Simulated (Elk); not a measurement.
# Ti2Sn (P6_3/mmc) in Elk: equation of state, part 2 of 2

Elk 11.2.3 (patched build). The steps go on from the part before.

## Step 7: Equation of state, PBEsol, 18.52 Å³/atom (volume scaled by 1.04)

File elk.in:

```
tasks
  0

xctype
  22

rgkmax
  10.0

gmaxvr
  20.0

lmaxapw
  10

lmaxo
  10

nrmtscf
  1.5

nxlo
  2

lorbcnd
  .true.

nempty
  8

epspot
  1e-06

epsengy
  1e-05

maxscl
  120

stype
  3

swidth
  0.001837466

tforce
  .true.

sppath
  './'

avec
  8.90860492264 0.00000000000 0.00000000000
  -4.45430246132 7.71507817529 0.00000000000
  0.00000000000 0.00000000000 10.91318462476

atoms
  2
  'Sn.in'
  2
  0.6666666667 0.3333333333 0.7500000000   0.000 0.000 0.000
  0.3333333333 0.6666666667 0.2500000000   0.000 0.000 0.000
  'Ti.in'
  4
  0.0000000000 0.0000000000 0.5000000000   0.000 0.000 0.000
  0.0000000000 0.0000000000 0.0000000000   0.000 0.000 0.000
  0.6666666667 0.3333333333 0.2500000000   0.000 0.000 0.000
  0.3333333333 0.6666666667 0.7500000000   0.000 0.000 0.000

ngridk
  7 7 5
```

File Sn.in:

```
 'Sn'                                       : spsymb
 'tin'                                      : spname
  -50.0000                                  : spzn
   216395.0922                              : spmass
  0.282843E-06    2.4700    49.2770    600    : rminsp, rmt, rmaxsp, nrmt
  17                                        : nstsp
   1   0   1   2.00000  T                   : nsp, lsp, ksp, occsp, spcore
   2   0   1   2.00000  T
   2   1   1   2.00000  T
   2   1   2   4.00000  T
   3   0   1   2.00000  T
   3   1   1   2.00000  T
   3   1   2   4.00000  T
   3   2   2   4.00000  T
   3   2   3   6.00000  T
   4   0   1   2.00000  T
   4   1   1   2.00000  F
   4   1   2   4.00000  F
   4   2   2   4.00000  F
   4   2   3   6.00000  F
   5   0   1   2.00000  F
   5   1   1   1.00000  F
   5   1   2   1.00000  F
   1                                        : apword
    0.1500   0  F                           : apwe0, apwdm, apwve
   0                                        : nlx
   5                                        : nlorb
   0   2                                    : lorbl, lorbord
    0.1500   0  F                           : lorbe0, lorbdm, lorbve
    0.1500   1  F
   1   2                                    : lorbl, lorbord
    0.1500   0  F                           : lorbe0, lorbdm, lorbve
    0.1500   1  F
   2   2                                    : lorbl, lorbord
    0.1500   0  F                           : lorbe0, lorbdm, lorbve
    0.1500   1  F
   1   2                                    : lorbl, lorbord
    0.1500   0  F                           : lorbe0, lorbdm, lorbve
   -3.1993   0  T
   2   2                                    : lorbl, lorbord
    0.1500   0  F                           : lorbe0, lorbdm, lorbve
   -0.9327   0  T
```

File Ti.in:

```
 'Ti'                                       : spsymb
 'titanium'                                 : spname
  -22.0000                                  : spzn
   87256.20317                              : spmass
  0.426401E-06    2.2800    49.1981    500    : rminsp, rmt, rmaxsp, nrmt
   9                                        : nstsp
   1   0   1   2.00000  T                   : nsp, lsp, ksp, occsp, spcore
   2   0   1   2.00000  T
   2   1   1   2.00000  T
   2   1   2   4.00000  T
   3   0   1   2.00000  F
   3   1   1   2.00000  F
   3   1   2   4.00000  F
   3   2   2   2.00000  F
   4   0   1   2.00000  F
   1                                        : apword
    0.1500   0  F                           : apwe0, apwdm, apwve
   0                                        : nlx
   5                                        : nlorb
   0   2                                    : lorbl, lorbord
    0.1500   0  F                           : lorbe0, lorbdm, lorbve
    0.1500   1  F
   1   2                                    : lorbl, lorbord
    0.1500   0  F                           : lorbe0, lorbdm, lorbve
    0.1500   1  F
   2   2                                    : lorbl, lorbord
    0.1500   0  F                           : lorbe0, lorbdm, lorbve
    0.1500   1  F
   0   2                                    : lorbl, lorbord
    0.1500   0  F                           : lorbe0, lorbdm, lorbve
   -2.2872   0  T
   1   2                                    : lorbl, lorbord
    0.1500   0  F                           : lorbe0, lorbdm, lorbve
   -1.4164   0  T
```

Command:

```sh
$ OMP_NUM_THREADS=8 elk
```

Hardware: 8 threads of AMD EPYC 7R43 (Zen 3), shared host.

The run converged. Its results:

```yaml
Free_energy: -428967.7259 eV
Band_gap_on_the_k_mesh: 0.11 eV, indirect (least direct gap 0.14 eV)
```

Caveat: spin-orbit coupling is left out, which moves the levels of the heavy elements; an odd mesh through Γ misses points on the zone boundary, where band edges often lie; some core charge leaks from the spheres.

## Step 8: Equation of state, PBEsol, 18.88 Å³/atom (volume scaled by 1.06)

elk.in: that of step 7 with these lines changed.

```diff
@@ -52,5 +52,5 @@
 avec
-  8.90860492264 0.00000000000 0.00000000000
-  -4.45430246132 7.71507817529 0.00000000000
-  0.00000000000 0.00000000000 10.91318462476
+  8.96534915894 0.00000000000 0.00000000000
+  -4.48267457957 7.76422012541 0.00000000000
+  0.00000000000 0.00000000000 10.98269722894
```

Sn.in is that of step 7.

Ti.in is that of step 7.

Potentials or basis: APW+lo converged.

Command:

```sh
$ OMP_NUM_THREADS=8 elk
```

INFO.OUT:

```text
┌─────────────────────────┐
│ Elk code version 11.2.3 │
└─────────────────────────┘

All units are atomic (Hartree, Bohr, etc.)

┌─────────────────────────────────────────────────┐
│ Ground-state run starting from atomic densities │
└─────────────────────────────────────────────────┘

Lattice vectors :
   8.965349159       0.000000000       0.000000000
  -4.482674580       7.764220125       0.000000000
   0.000000000       0.000000000       10.98269723

Reciprocal lattice vectors :
  0.7008299616      0.4046243670      -0.000000000
   0.000000000      0.8092487340       0.000000000
   0.000000000      -0.000000000      0.5720985634

Unit cell volume      :    764.4939605
Brillouin zone volume :   0.3244632741

Muffin-tin inner radius fraction :   0.1000000000E-01

Nuclei treated as point charges

Species : 1 (Sn)
 parameters loaded from : Sn.in
 name : tin
 nuclear charge    :   -50.00000000
 electronic charge :    50.00000000
 atomic mass :    216395.0922
 muffin-tin radius :    2.470000000
 number of radial points in muffin-tin :    897
 inner part over the whole radius :   0.9960369939E-02
 number on inner part of muffin-tin    :    645
 approximate nuclear radius :   0.8828114845E-04
 number of mesh points to nuclear radius :    337
 atomic positions (lattice), magnetic fields (Cartesian) :
  1 :   0.16666667  0.33333333  0.25000000    0.00000000  0.00000000  0.00000000
  2 :  -0.16666667 -0.33333333 -0.25000000    0.00000000  0.00000000  0.00000000

Species : 2 (Ti)
 parameters loaded from : Ti.in
 name : titanium
 nuclear charge    :   -22.00000000
 electronic charge :    22.00000000
 atomic mass :    87256.20317
 muffin-tin radius :    2.280000000
 number of radial points in muffin-tin :    749
 inner part over the whole radius :   0.9932104802E-02
 number on inner part of muffin-tin    :    532
 approximate nuclear radius :   0.6805665174E-04
 number of mesh points to nuclear radius :    259
 atomic positions (lattice), magnetic fields (Cartesian) :
  1 :   0.50000000  0.00000000  0.00000000    0.00000000  0.00000000  0.00000000
  2 :   0.50000000  0.00000000  0.50000000    0.00000000  0.00000000  0.00000000
  3 :   0.16666667  0.33333333 -0.25000000    0.00000000  0.00000000  0.00000000
  4 :  -0.16666667 -0.33333333  0.25000000    0.00000000  0.00000000  0.00000000

Total number of atoms per unit cell :    6
Total muffin-tin volume :    324.8316912
 ratio of muffin-tin to unit cell volume :   0.4248976552

Spin treatment :
 spin-unpolarised

Number of Bravais lattice symmetries :   24
Number of crystal symmetries         :   24
Crystal has inversion symmetry
Real symmetric eigensolver will be used

k-point grid :      7     7     5
k-point offset :    0.000000000       0.000000000       0.000000000
k-point set is reduced with full crystal symmetry group
Total number of k-points :       24

Muffin-tin radius times maximum |G+k| :    10.00000000
 using average radius
Maximum |G+k| for APW functions       :    4.267425320
Maximum (1/2)|G+k|²                   :    9.105459431
Maximum |G| for potential and density :    20.00000000
Constant for pseudocharge density :   12
 order of it for each species :   19  19
 order of it for pair densities of each species (exact exchange by exxq0 0: 23) :   19  18
Radial integration step length :    1

[... 86 lines left out ...]
 total charge                :    188.0000000
 error                       :   0.3064426690E-03

┌─────────────────┐
│ Loop number : 2 │
└─────────────────┘

Energies :
 Fermi                       :     0.22576121355480
 sum of occupied eigenvalues :     -9448.2624926809
 electron kinetic            :      16436.173599196
 core electron kinetic       :      15696.335595580
 Coulomb                     :     -31712.607666905
 Coulomb potential           :     -25242.561583238
 nuclear-nuclear             :     -1845.0084761482
 electron-nuclear            :     -34534.830632665
 Madelung                    :     -19091.326875286
 xc potential                :     -641.87450863897
 exchange                    :     -479.01095026081
 correlation                 :     -10.506719479429
 electron entropic           :    -0.69669091069353E-03
 total energy                :     -15765.952434140
[... 12 lines left out ...]
 interstitial                :    12.17709195
 muffin-tins (core leakage)
  species : 1 (Sn)
   atom 1                    :    47.95328127     (  0.1548976172E-03)
   atom 2                    :    47.95328127     (  0.1548976172E-03)
  species : 2 (Ti)
   atom 1                    :    19.97799385     ( -0.7458347007E-06)
   atom 2                    :    19.97799385     ( -0.7458347007E-06)
   atom 3                    :    19.98017891     ( -0.7458279399E-06)
   atom 4                    :    19.98017891     ( -0.7458279399E-06)
 total in muffin-tins        :    175.8229081
 total calculated charge     :    187.9996939
 total charge                :    188.0000000
 error                       :   0.3061227035E-03

RMS change in Kohn-Sham potential (target) :   0.1450707867     (  0.1000000000E-05)
Absolute change in total energy (target)   :   0.1434240849     (  0.1000000000E-04)

[... 16 loops left out; their totals and residuals stand in TOTENERGY.OUT and RMSDVS.OUT ...]

┌──────────────────┐
│ Loop number : 19 │
└──────────────────┘

Energies :
 Fermi                       :     0.33699731640856
 sum of occupied eigenvalues :     -9434.4110542522
 electron kinetic            :      16446.358884418
 core electron kinetic       :      15696.756499999
 Coulomb                     :     -31720.469845567
 Coulomb potential           :     -25237.443681131
 nuclear-nuclear             :     -1845.0084761482
 electron-nuclear            :     -34555.500849225
 Madelung                    :     -19101.748005002
 xc potential                :     -643.32625753945
 exchange                    :     -479.64818535508
 correlation                 :     -10.510165342083
 electron entropic           :    -0.96012920555194E-03
 total energy                :     -15764.270271976
[... 12 lines left out ...]
 interstitial                :    11.67411512
 muffin-tins (core leakage)
  species : 1 (Sn)
   atom 1                    :    48.02335584     (  0.1465217574E-03)
   atom 2                    :    48.02335584     (  0.1465217574E-03)
  species : 2 (Ti)
   atom 1                    :    20.03746734     ( -0.7459001203E-06)
   atom 2                    :    20.03746734     ( -0.7459001203E-06)
   atom 3                    :    20.10211926     ( -0.7458856359E-06)
   atom 4                    :    20.10211926     ( -0.7458856359E-06)
 total in muffin-tins        :    176.3258849
 total calculated charge     :    187.9997104
 total charge                :    188.0000000
 error                       :   0.2895684354E-03

RMS change in Kohn-Sham potential (target) :   0.8596474079E-08 (  0.1000000000E-05)
Absolute change in total energy (target)   :   0.2888602467E-05 (  0.1000000000E-04)

Convergence targets achieved

┌──────────────────┐
│ Loop number : 20 │
└──────────────────┘

Energies :
 Fermi                       :     0.33699731181509
 sum of occupied eigenvalues :     -9434.4110550044
 electron kinetic            :      16446.358884241
 core electron kinetic       :      15696.756499969
 Coulomb                     :     -31720.469845374
 Coulomb potential           :     -25237.443681112
 nuclear-nuclear             :     -1845.0084761482
 electron-nuclear            :     -34555.500849027
 Madelung                    :     -19101.748004817
 xc potential                :     -643.32625813274
 exchange                    :     -479.64818535313
 correlation                 :     -10.510165341177
 electron entropic           :    -0.96012920708353E-03
 total energy                :     -15764.270271956
[... 12 lines left out ...]
 interstitial                :    11.67411509
 muffin-tins (core leakage)
  species : 1 (Sn)
   atom 1                    :    48.02335584     (  0.1465217573E-03)
   atom 2                    :    48.02335584     (  0.1465217573E-03)
  species : 2 (Ti)
   atom 1                    :    20.03746734     ( -0.7458998894E-06)
   atom 2                    :    20.03746734     ( -0.7458998894E-06)
   atom 3                    :    20.10211927     ( -0.7458853233E-06)
   atom 4                    :    20.10211927     ( -0.7458853233E-06)
 total in muffin-tins        :    176.3258849
 total calculated charge     :    187.9997104
 total charge                :    188.0000000
 error                       :   0.2895684366E-03

┌──────────────────────────────┐
│ Self-consistent loop stopped │
└──────────────────────────────┘

Warning : core states of species 1 leak from the muffin-tin :   0.1465217573E-03

Wrote STATE.OUT

Warning : forces can be off the total's slope at a low rgkmax or by a GGA

Forces :
 species :    1 (Sn)
  atom :    1
   Hellmann-Feynman          :    -0.00000000    0.00000000    0.00000000
   IBS                       :     0.00000000   -0.00000000   -0.00000000
   total force               :     0.00000000   -0.00000000   -0.00000000
   total magnitude           :     0.00000000
  atom :    2
   Hellmann-Feynman          :     0.00000000    0.00000000    0.00000000
   IBS                       :    -0.00000000   -0.00000000   -0.00000000
   total force               :     0.00000000    0.00000000   -0.00000000
   total magnitude           :     0.00000000
 species :    2 (Ti)
  atom :    1
   Hellmann-Feynman          :     0.00000000    0.00000000    0.00000000
   IBS                       :    -0.00000000   -0.00000000   -0.00000000
   total force               :     0.00000000   -0.00000000   -0.00000000
   total magnitude           :     0.00000000
  atom :    2
   Hellmann-Feynman          :     0.00000000    0.00000000    0.00000000
   IBS                       :    -0.00000000   -0.00000000   -0.00000000
   total force               :     0.00000000   -0.00000000    0.00000000
   total magnitude           :     0.00000000
  atom :    3
   Hellmann-Feynman          :     0.00000000    0.00000000    0.00000000
   IBS                       :    -0.00000000   -0.00000000   -0.00000000
   total force               :    -0.00000000   -0.00000000   -0.00000000
   total magnitude           :     0.00000000
  atom :    4
   Hellmann-Feynman          :     0.00000000   -0.00000000    0.00000000
   IBS                       :    -0.00000000    0.00000000   -0.00000000
   total force               :     0.00000000    0.00000000   -0.00000000
   total magnitude           :     0.00000000
```

What came out:

```yaml
Free_energy: -428967.6473 eV
Band_gap_on_the_k_mesh: 0.11 eV, indirect (least direct gap 0.15 eV)
```

Caveat: spin-orbit coupling is left out, which moves the levels of the heavy elements; an odd mesh through Γ misses points on the zone boundary, where band edges often lie; some core charge leaks from the spheres.

## Step 9: Equation of state, PBEsol

Potentials or basis: APW+lo converged.

No new run: the results of the series are fitted here.

Results:

* Equilibrium volume: 17.74 Å³/atom
* Bulk modulus at fixed shape and positions: 125 GPa
* Pressure derivative of the bulk modulus: 4.3

Energy against volume, from the lowest point:
```csv
volume (Å³/atom),energy (meV/atom)
16.744,23.97
17.100,9.46
17.456,1.69
17.812,0.00
18.169,3.77
18.525,12.45
18.881,25.56
```

Caveat: the cell was scaled at fixed shape and fractional positions, which overstates the stiffness of a crystal with free parameters, most of all of layers and chains.
